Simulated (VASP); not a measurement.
## VASP 6.6.1, r²SCAN single-point calculation, AlAs (strained measured structure)

INCAR

```
ENCUT = 520
LWAVE = .FALSE.
LCHARG = .FALSE.
LREAL = .FALSE.
PREC = Accurate
EDIFF = 1E-7
ALGO = Normal
SIGMA = 0.01
ISMEAR = 0
LASPH = .TRUE.
ISIF = 2
IBRION = -1
NELM = 120
METAGGA = R2SCAN
NBANDS = 11
NSW = 0
```

KPOINTS

```
KPOINTS created by Atomic Simulation Environment
0
Gamma
8 8 8
0 0 0
```

KPOINTS_OPT

```
special points
7
Reciprocal
0.0000000000 0.0000000000 0.0000000000 1
-0.5000000000 -0.5000000000 0.0000000000 1
-0.3750000000 -0.3750000000 0.2500000000 1
-0.3750000000 0.0000000000 0.3750000000 1
0.0000000000 0.0000000000 0.5000000000 1
-0.5000000000 -0.2500000000 0.2500000000 1
0.0000000000 0.5000000000 0.5000000000 1
```

POSCAR

```
Al As
 1.0000000000000000
     0.0000000000000000    2.8389251754000000    2.9927949199000001
     2.8389251754000000    0.0000000000000000    2.9927949199000001
     2.8389251754000000    2.8389251754000000    0.0000000000000000
 Al  As
   1   1
Cartesian
  0.0000000000000000  0.0000000000000000  0.0000000000000000
  1.4194625877000000  1.4194625877000000  1.4963974599500003
```

VASP ran with the recommended PBE PAW datasets (8 valence electrons in the cell).

Command

```
mpirun -np 1 vasp_std
```

From OUTCAR

```
k-points           NKPTS =     59   k-points in BZ     NKDIM =     59   number of bands    NBANDS=     11

   NELECT =       8.0000    total number of electrons

   dimension x,y,z NGX =    32 NGY =   32 NGZ =   30
   dimension x,y,z NGXF=    64 NGYF=   64 NGZF=   60

  energy-cutoff  :      520.00
  volume of cell :       48.24
      direct lattice vectors                 reciprocal lattice vectors
     0.000000000  2.838925175  2.992794920    -0.176122993  0.176122993  0.167067913
     2.838925175  0.000000000  2.992794920     0.176122993 -0.176122993  0.167067913
     2.838925175  2.838925175  0.000000000     0.176122993  0.176122993 -0.167067913

 k-points in reciprocal lattice and weights: KPOINTS created by Atomic Simulation Env
   0.00000000  0.00000000  0.00000000       0.002
   0.12500000  0.00000000  0.00000000       0.016
   0.25000000  0.00000000  0.00000000       0.016
   0.37500000  0.00000000  0.00000000       0.016
   0.50000000  0.00000000  0.00000000       0.008
   0.12500000  0.12500000  0.00000000       0.004
   0.25000000  0.12500000  0.00000000       0.016
   0.37500000  0.12500000  0.00000000       0.016
   ...

 E-fermi :   3.3029

 k-point     1 :       0.0000    0.0000    0.0000
  band No.  band energies     occupation
      1      -8.8163      2.00000
      2       2.9696      2.00000
      3       3.2569      2.00000
      4       3.2570      2.00000
      5       5.3163      0.00000
      6       7.7304      0.00000
      7       7.7304      0.00000
      8       7.8304      0.00000
      9      12.0394      0.00000
     10      12.5406      0.00000
     11      13.0420      0.00000

 k-point     2 :       0.1250    0.0000    0.0000
  band No.  band energies     occupation
      1      -8.6682      2.00000
      2       1.7702      2.00000
      3       2.8961      2.00000
      4       3.1255      2.00000
      5       6.0899      0.00000
      6       7.9409      0.00000
      7       8.0174      0.00000
      8       8.2374      0.00000
      9      11.6100      0.00000
     10      12.3721      0.00000
     11      13.2543      0.00000

 k-point     3 :       0.2500    0.0000    0.0000
  band No.  band energies     occupation
      1      -8.2600      2.00000
      2      -0.1452      2.00000
      3       2.5332      2.00000
      4       2.8621      2.00000
      5       5.9751      0.00000
      6       8.3083      0.00000
      7       8.4700      0.00000
      8       9.8314      0.00000
      9      11.7849      0.00000
     10      12.0374      0.00000
     11      13.1975      0.00000

 k-point     4 :       0.3750    0.0000    0.0000
  band No.  band energies     occupation
      1      -7.7405      2.00000
      2      -1.6549      2.00000
      3       2.2428      2.00000
      4       2.6497      2.00000
      5       5.6277      0.00000
      6       8.1868      0.00000
      7       8.4949      0.00000
      8      11.2833      0.00000
      9      12.9858      0.00000
     10      13.0863      0.00000
     11      13.6645      0.00000

 k-point     5 :       0.5000    0.0000    0.0000
  band No.  band energies     occupation
      1      -7.4690      2.00000
      2      -2.2662      2.00000
      3       2.1362      2.00000
      4       2.5725      2.00000
      5       5.4926      0.00000
      6       8.0832      0.00000
      7       8.4126      0.00000
      8      11.4294      0.00000
      9      14.5162      0.00000
     10      15.0039      0.00000
     11      15.3258      0.00000

 k-point     6 :       0.1250    0.1250    0.0000
  band No.  band energies     occupation
      1      -8.6307      2.00000
      2       1.6481      2.00000
      3       2.8184      2.00000
      4       2.8184      2.00000
      5       6.6806      0.00000
      6       7.2679      0.00000
      7       8.5045      0.00000
      8       8.5045      0.00000
      9      10.5075      0.00000
     10      13.3033      0.00000
     11      13.4919      0.00000

 k-point     7 :       0.2500    0.1250    0.0000
  band No.  band energies     occupation
      1      -8.3172      2.00000
      2       0.2812      2.00000
      3       2.3371      2.00000
      4       2.4791      2.00000
      5       6.8828      0.00000
      6       7.5697      0.00000
      7       9.0325      0.00000
      8       9.1807      0.00000
      9      10.7766      0.00000
     10      13.1728      0.00000
     11      14.3836      0.00000

 k-point     8 :       0.3750    0.1250    0.0000
  band No.  band energies     occupation
      1      -7.8252      2.00000
      2      -1.1950      2.00000
      3       1.7502      2.00000
      4       2.2936      2.00000
      5       6.6091      0.00000
      6       7.8153      0.00000
      7       9.3159      0.00000
      8       9.9837      0.00000
      9      12.5474      0.00000
     10      13.8471      0.00000
     11      14.0252      0.00000

 k-point     9 :       0.5000    0.1250    0.0000
  band No.  band energies     occupation
      1      -7.4248      2.00000
      2      -2.0937      2.00000
      3       1.3333      2.00000
      4       2.3226      2.00000
      5       6.4617      0.00000
      6       7.7817      0.00000
      7       9.0280      0.00000
      8      11.5652      0.00000
      9      13.2574      0.00000
     10      14.9028      0.00000
     11      14.9679      0.00000

 k-point    10 :      -0.3750    0.1250    0.0000
  band No.  band energies     occupation
      1      -7.4968      2.00000
      2      -1.9168      2.00000
      3       1.2040      2.00000
      4       2.5470      2.00000
      5       6.5117      0.00000
      6       8.0262      0.00000
      7       8.8040      0.00000
      8      11.2714      0.00000
      9      12.6726      0.00000
     10      13.4321      0.00000
     11      15.4451      0.00000

 k-point    11 :      -0.2500    0.1250    0.0000
  band No.  band energies     occupation
      1      -7.9592      2.00000
      2      -0.7604      2.00000
      3       1.4081      2.00000
      4       2.8803      2.00000
      5       6.7481      0.00000
      6       8.3106      0.00000
      7       8.6007      0.00000
      8       9.7650      0.00000
      9      11.3183      0.00000
     10      13.4156      0.00000
     11      14.5359      0.00000

 k-point    12 :      -0.1250    0.1250    0.0000
  band No.  band energies     occupation
      1      -8.4212      2.00000
      2       0.7584      2.00000
      3       2.0102      2.00000
      4       3.1475      2.00000
      5       6.7976      0.00000
      6       7.7109      0.00000
      7       8.1539      0.00000
      8       9.2298      0.00000
      9      11.3616      0.00000
     10      12.4625      0.00000
     11      14.1328      0.00000

 k-point    13 :       0.2500    0.2500    0.0000
  band No.  band energies     occupation
      1      -8.1128      2.00000
      2      -0.1962      2.00000
      3       2.0568      2.00000
      4       2.0568      2.00000
      5       6.2939      0.00000
      6       7.2931      0.00000
      7      10.2383      0.00000
      8      10.2383      0.00000
      9      10.5242      0.00000
     10      14.0861      0.00000
     11      15.5711      0.00000

 k-point    14 :       0.3750    0.2500    0.0000
  band No.  band energies     occupation
      1      -7.7092      2.00000
      2      -1.1420      2.00000
      3       1.3634      2.00000
      4       1.8156      2.00000
      5       6.2458      0.00000
      6       7.4854      0.00000
      7       9.9266      0.00000
      8      10.8266      0.00000
      9      12.8319      0.00000
     10      14.7271      0.00000
     11      15.8657      0.00000

 k-point    15 :       0.5000    0.2500    0.0000
  band No.  band energies     occupation
      1      -7.2984      2.00000
      2      -1.8577      2.00000
      3       0.4829      2.00000
      4       1.8321      2.00000
      5       6.3352      0.00000
      6       8.8723      0.00000
      7       9.8011      0.00000
      8      10.5866      0.00000
      9      13.6646      0.00000
     10      15.0122      0.00000
     11      16.1329      0.00000

 k-point    16 :      -0.3750    0.2500    0.0000
  band No.  band energies     occupation
      1      -7.2063      2.00000
      2      -1.9196      2.00000
      3       0.0100      2.00000
      4       2.0981      2.00000
      5       6.6595      0.00000
      6       9.1594      0.00000
      7      10.1142      0.00000
      8      11.0759      0.00000
      9      12.2808      0.00000
     10      12.6908      0.00000
     11      15.9056      0.00000

 ...

  Total       -0.7493390     -0.7493390     -1.8388348      0.0000000      0.0000000      0.0000000
  in kB      -24.8870863    -24.8870863    -61.0714810      0.0000000      0.0000000      0.0000000
  external PRESSURE =     -36.9485512 kB  Pullay stress =       0.0000000 kB

 POSITION                                       TOTAL-FORCE (eV/Angst)
 -----------------------------------------------------------------------------------
      0.00000      0.00000      0.00000         0.000000      0.000000     -0.000000
      1.41946      1.41946      1.49640        -0.000000     -0.000000      0.000000
 -----------------------------------------------------------------------------------
    total drift:                                0.000313      0.000313      0.000011

  FREE ENERGIE OF THE ION-ELECTRON SYSTEM (eV)
  ---------------------------------------------------
  free  energy   TOTEN  =       -22.6468453963 eV

  energy  without entropy=      -22.6468453963  energy(sigma->0) =      -22.64684540
```

The gap between bands v and c is 1.70 eV and the least direct gap is 2.06 eV. The pressure is -3.7 GPa.

Band v is the last that the valence electrons fill when counted band by band, and c is the next.

The run took about 96 s on one core of a shared host (Intel Xeon Platinum 8488C) and held 0.19 GiB at most.
